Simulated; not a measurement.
Superlattices of relaxed bulk AlAs (F-43m, 23.49 Å³/atom, gap on the mesh 1.50 eV) and GaAs in the same structure; m/n counts planes of the exchanged element, first for AlAs. Cell and atoms are relaxed, and the formation energy counts from both relaxed end members.

Computed with DFT PBE, scalar-relativistic, plane waves, PAW.

Cutoff 420 eV, Gaussian smearing of 0.10 eV, energies at zero smearing, symmetry of each start kept, no spin polarisation.

```csv
start,atoms,k mesh,formation energy (meV/atom),volume (Å³/atom),gap on the mesh (eV)
1/2 along [111],6,12×12×4,1.7,23.64,0.53
1/5 along [110],12,8×6×4,1.8,23.67,0.41
5/1 along [001],12,8×8×2,1.0,23.53,1.40
3/3 along [001],12,8×8×2,1.6,23.60,0.88
```

Cost: 4 runs of about 43 core-minutes in all, on Arm Neoverse N1 (shared hosts).